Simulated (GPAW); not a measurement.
# ZnS2 (Pa-3) in GPAW: single point with TB-mBJ

Aim: the single point of ZnS2 with TB-mBJ.

All numbers are computed with GPAW 26.7.0; they aren't measurements. Logs are shortened: lines on timing, memory, paths and dates and some standing lists are left out, and cuts for length are marked. The log counts tension as positive stress, the text compression.

### Step 1. The crystal as given

The structure is cubic, space group Pa-3 (No. 205). Conventional cell: a = 5.945 Å, b = 5.945 Å, c = 5.945 Å, α = 90.00°, β = 90.00°, γ = 90.00°. Around Zn (site symmetry -3) lie 6 S at 2.52 Å. S (site symmetry 3) is surrounded by 1 S at 2.06 Å.

The cell comes from a database or a generator and needn't be the stable form of this composition.

### Step 2. Single point, TB-mBJ

run.py

```python
from ase import Atoms
from ase.dft.bandgap import bandgap
from ase.io import write
from gpaw import GPAW, PW

atoms = Atoms(['Zn', 'Zn', 'Zn', 'Zn', 'S', 'S', 'S', 'S', 'S', 'S', 'S', 'S'],
              cell=[[5.94543046, 0.0, 0.0],
                    [0.0, 5.94543046, 0.0],
                    [0.0, 0.0, 5.94543046]],
              scaled_positions=[[0.0, 0.0, 0.0],
                                [0.0, 0.5, 0.5],
                                [0.5, 0.0, 0.5],
                                [0.5, 0.5, 0.0],
                                [0.39975361, 0.39975361, 0.39975361],
                                [0.60024639, 0.89975361, 0.10024639],
                                [0.10024639, 0.60024639, 0.89975361],
                                [0.89975361, 0.10024639, 0.60024639],
                                [0.60024639, 0.60024639, 0.60024639],
                                [0.39975361, 0.10024639, 0.89975361],
                                [0.89975361, 0.39975361, 0.10024639],
                                [0.10024639, 0.89975361, 0.39975361]],
              pbc=True)

calc = GPAW(mode=PW(600),
            xc='TB09',
            kpts={'size': (4, 4, 4), 'gamma': True},
            occupations={'name': 'fermi-dirac', 'width': 0.05},
            nbands=76,
            convergence={'density': 1e-05, 'energy': 1e-05},
            eigensolver='cg',
            maxiter=150,
            txt='gpaw.txt')
atoms.calc = calc
energy = atoms.get_potential_energy()
calc.write('gs.gpw')
write('result.traj', atoms)
print('Fermi level:', round(calc.get_fermi_level(), 4), 'eV')
print(f'Gap: {bandgap(calc)[0]:.4f} eV, direct: {bandgap(calc, direct=True)[0]:.4f} eV')
```

Potentials or basis: GPAW PAW data sets for LDA (gpaw-data 1.2.1), pw.

Started as:

```sh
$ OMP_NUM_THREADS=1 python run.py
```

gpaw.txt:

```text
___ ___ ___ _ _ _
 |   |   |_  | | | |
 | | | | | . | | | |
 |__ |  _|___|_____|  26.7.0
 |___|_|

Input parameters:
  convergence: {density: 1e-05,
                energy: 1e-05}
  eigensolver: cg
  kpts: {gamma: True,
         size: (4, 4, 4)}
  maxiter: 150
  mode: {ecut: 600.0,
         name: pw}
  nbands: 76
  occupations: {name: fermi-dirac,
                width: 0.05}
  xc: TB09

System changes: positions, numbers, cell, pbc, initial_charges, initial_magmoms

Initialize ...

species:
  Zn:
    name:    Zinc
    Z:       30.0
    valence: 12
    core:    18
    charge:  0.0  # [|e|]
    compensation charges:
      type: gauss
      rc: 0.37  # [Å]
      lmax: 2
    cutoffs:
      filter: 2.14  # [Å]
      core: 2.28  # [Å]
    projectors
    | kind |    occ | energy [eV] | rcut [Å] |
    |------|--------|-------------|----------|
    |   4s |  2.000 |      -6.218 |    1.286 |
    |   4p |  0.000 |      -1.230 |    1.270 |
    |   3d | 10.000 |     -10.426 |    1.180 |
    |    s |        |      20.994 |    1.286 |
    |    p |        |      25.981 |    1.270 |
    |    d |        |      16.786 |    1.180 |

    Using partial waves for Zn as LCAO basis

  S:
    name:    Sulfur
    Z:       16.0
    valence: 6
    core:    10
    charge:  0.0  # [|e|]
    compensation charges:
      type: gauss
      rc: 0.24  # [Å]
      lmax: 2
    cutoffs:
      filter: 1.77  # [Å]
      core: 1.66  # [Å]
    projectors
    | kind |    occ | energy [eV] | rcut [Å] |
    |------|--------|-------------|----------|
    |   3s |  2.000 |     -17.278 |    0.974 |
    |   3p |  4.000 |      -7.106 |    0.979 |
    |    s |        |       9.933 |    0.974 |
    |    p |        |      20.105 |    0.979 |
    |    d |        |       0.000 |    0.900 |

    Using partial waves for S as LCAO basis

Reference energy: -281748.278362  # eV

Spin-paired calculation

Convergence criteria:
 Maximum [total energy] change in last 3 cyles: 1e-05 eV / valence electron
 Maximum integral of absolute [dens]ity change: 1e-05 electrons / valence electron
 Maximum integral of absolute [eigenst]ate change: 4e-08 eV^2 / valence electron
 Maximum number of scf [iter]ations: 150
 (Square brackets indicate name in SCF output, whereas a 'c' in
 the SCF output indicates the quantity has converged.)

Symmetries present (total): 6

  ( 1  0  0)  ( 0  1  0)  ( 0  0  1)  ( 0  0 -1)  ( 0 -1  0)  (-1  0  0)
  ( 0  1  0)  ( 0  0  1)  ( 1  0  0)  (-1  0  0)  ( 0  0 -1)  ( 0 -1  0)
  ( 0  0  1)  ( 1  0  0)  ( 0  1  0)  ( 0 -1  0)  (-1  0  0)  ( 0  0 -1)

64 k-points: 4 x 4 x 4 Monkhorst-Pack grid + [1/8,1/8,1/8]
14 k-points in the irreducible part of the Brillouin zone
       k-points in crystal coordinates                weights
   0:     0.00000000    0.00000000    0.00000000          1/64
   1:     0.25000000    0.00000000   -0.25000000          6/64
   2:     0.25000000    0.00000000    0.00000000          6/64
   3:     0.25000000    0.25000000   -0.25000000          6/64
   4:     0.25000000    0.25000000    0.00000000          6/64
   5:     0.25000000    0.25000000    0.25000000          2/64
   6:     0.50000000    0.00000000    0.00000000          3/64
   7:     0.50000000    0.00000000    0.25000000          6/64
   8:     0.50000000    0.25000000   -0.25000000          6/64
   9:     0.50000000    0.25000000    0.00000000          6/64
          ...
  13:     0.50000000    0.50000000    0.50000000          1/64

Wave functions: Plane wave expansion
  Cutoff energy: 600.000 eV
  Number of coefficients (min, max): 6984, 7088
  Pulay-stress correction: 0.000000 eV/Ang^3 (de/decut=0.000000)
  Using FFTW library
  ScaLapack parameters: grid=1x1, blocksize=None
  Wavefunction extrapolation:
    Improved wavefunction reuse through dual PAW basis

Occupation numbers: Fermi-Dirac:
  width: 0.0500  # eV

Eigensolver
   CG(niter=4, rtol=3.0e-01)

Densities:
  Coarse grid: 35*35*35 grid
  Fine grid: 70*70*70 grid
  Total Charge: 0.000000

Density mixing:
  Method: separate
  Backend: msr1
  Linear mixing parameter: 0.05
  old densities: 10
  Width of damping distribution: 1.1
  Damping of long wavelength oscillations: 20

Hamiltonian:
  XC and Coulomb potentials evaluated on a 70*70*70 grid
  Using the TB09 Exchange-Correlation functional
  External potential:
    NoExternalPotential

XC parameters: TB09 with 2 nearest neighbor stencil

Number of atoms: 12
Number of atomic orbitals: 68
Number of bands in calculation: 76
Number of valence electrons: 96
Bands to converge: occupied

... initialized

Initializing position-dependent things.

Density initialized from atomic densities
Creating initial wave functions:
  68 bands from LCAO basis set
  8 bands from random numbers

     .--------------.
    /|              |
   / S              |
  /  |              |
 *   | S    S       |
 | Zn|S             |
 |   |         S    |
 |   .---Zn---S-----.
 |  /              /
 | /       Zn   S /
 |/              /
 Zn-------------*

Atomic positions and initial magnetic moments

Positions:
   0 Zn     0.000000    0.000000    0.000000    ( 0.0000,  0.0000,  0.0000)
   1 Zn     0.000000    2.972715    2.972715    ( 0.0000,  0.0000,  0.0000)
   2 Zn     2.972715    0.000000    2.972715    ( 0.0000,  0.0000,  0.0000)
   3 Zn     2.972715    2.972715    0.000000    ( 0.0000,  0.0000,  0.0000)
   4 S      2.376707    2.376707    2.376707    ( 0.0000,  0.0000,  0.0000)
   5 S      3.568723    5.349423    0.596008    ( 0.0000,  0.0000,  0.0000)
   6 S      0.596008    3.568723    5.349423    ( 0.0000,  0.0000,  0.0000)
   7 S      5.349423    0.596008    3.568723    ( 0.0000,  0.0000,  0.0000)
   8 S      3.568723    3.568723    3.568723    ( 0.0000,  0.0000,  0.0000)
   9 S      2.376707    0.596008    5.349423    ( 0.0000,  0.0000,  0.0000)
  10 S      5.349423    2.376707    0.596008    ( 0.0000,  0.0000,  0.0000)
  11 S      0.596008    5.349423    2.376707    ( 0.0000,  0.0000,  0.0000)

Unit cell:
           periodic     x           y           z      points  spacing
  1. axis:    yes    5.945430    0.000000    0.000000    35     0.1699
  2. axis:    yes    0.000000    5.945430    0.000000    35     0.1699
  3. axis:    yes    0.000000    0.000000    5.945430    35     0.1699

  Lengths:   5.945430   5.945430   5.945430
  Angles:   90.000000  90.000000  90.000000

Effective grid spacing dv^(1/3) = 0.1699

iter:   1 12754.252968
iter:   2 12743.235490   +2.59  -1.22
iter:   3 12751.718418   +1.43  -1.14
iter:   4 12749.042119   +0.66  -1.13
iter:   5 12753.184900   +0.05  -1.09
iter:   6 12757.004292   -0.43  -1.17
iter:   7 12763.302042   -0.66  -1.22
iter:   8 12772.099632   -0.54  -1.34
iter:   9 12781.296628   -0.49  -1.51
iter:  10 12784.265315   -0.86  -1.75
iter:  11 12785.926363   -1.39  -2.14
[... 5 lines left out ...]
iter:  17 12788.497335   -3.03  -3.06
iter:  18 12788.529304   -3.10  -3.81
iter:  19 12788.612931   -3.63  -3.73
iter:  20 12788.625168   -4.20  -4.20
iter:  21 12788.653188   -4.62  -4.12
iter:  22 12788.688441   -4.94  -4.27
iter:  23 12788.677053   -5.66  -4.54
iter:  24 12788.698426   -5.69  -4.41
iter:  25 12788.689258   -5.86  -4.89
iter:  26 12788.698780   -6.28  -4.77
iter:  27 12788.699521   -6.70  -5.26c
iter:  28 12788.699934   -7.23  -5.82c
iter:  29 12788.698875   -7.73c -5.74c
iter:  30 12788.698975   -7.88c -6.02c
iter:  31 12788.699230c  -8.58c -5.96c

Converged after 31 iterations.

Dipole moment: (-0.000000, -0.000000, -0.000000) |e|*Ang

Energy contributions relative to reference atoms: (reference = -281748.278362)

Kinetic:       +151.690820
Potential:     -113.215414
External:        +0.000000
XC:            +12754.527972
Entropy (-ST):   -0.000000
Local:           -4.304148
SIC:             +0.000000
--------------------------
Free energy:   +12788.699230
Extrapolated:  +12788.699230

Showing only first 2 kpts
 Kpt  Band  Eigenvalues  Occupancy
  0    46      6.32158    2.00000
  0    47      6.32158    2.00000
  0    48      8.92621    0.00000
  0    49      9.97891    0.00000

  1    46      5.60934    2.00000
  1    47      5.80998    2.00000
  1    48      9.05096    0.00000
  1    49      9.13934    0.00000

Fermi level: 7.37586

Gap: 2.447 eV
Transition (v -> c):
  (s=0, k=0, n=47, [0.00, 0.00, 0.00]) -> (s=0, k=5, n=48, [0.25, 0.25, 0.25])
Direct/indirect transitions are different
Direct gap: 2.605 eV
Transition at: (s=0, k=0, n=47, [0.00, 0.00, 0.00])
Writing to gs.gpw (mode='')
```

It took 14 min on 1 thread of Arm Neoverse V2, shared host; peak memory 0.52 GiB.

What came out:

| Item | Value |
| --- | --- |
| Band gap on the k mesh | 2.45 eV, indirect (least direct gap 2.60 eV) |

Levels at points of the mesh, in eV from the valence-band top:
```tsv
k point	band 44	band 45	band 46	band 47	band 48	band 49	band 50	band 51	band 52	band 53
(0.00, 0.00, 0.00)	-0.61	-0.61	-0.61	0.00	0.00	2.60	3.66	3.66	3.66	3.87
(0.50, 0.00, 0.00)	-1.70	-1.57	-1.57	-0.18	-0.18	2.84	2.84	2.85	2.85	4.48
(0.50, 0.50, 0.00)	-1.72	-1.44	-1.44	-1.44	-1.44	2.77	2.77	2.77	2.77	4.30
(0.50, 0.50, 0.50)	-2.16	-2.12	-2.12	-2.12	-2.12	3.03	3.03	3.03	3.03	4.32
```

Caveat: a model potential gives levels but no total energy. A k mesh can miss the band edges.
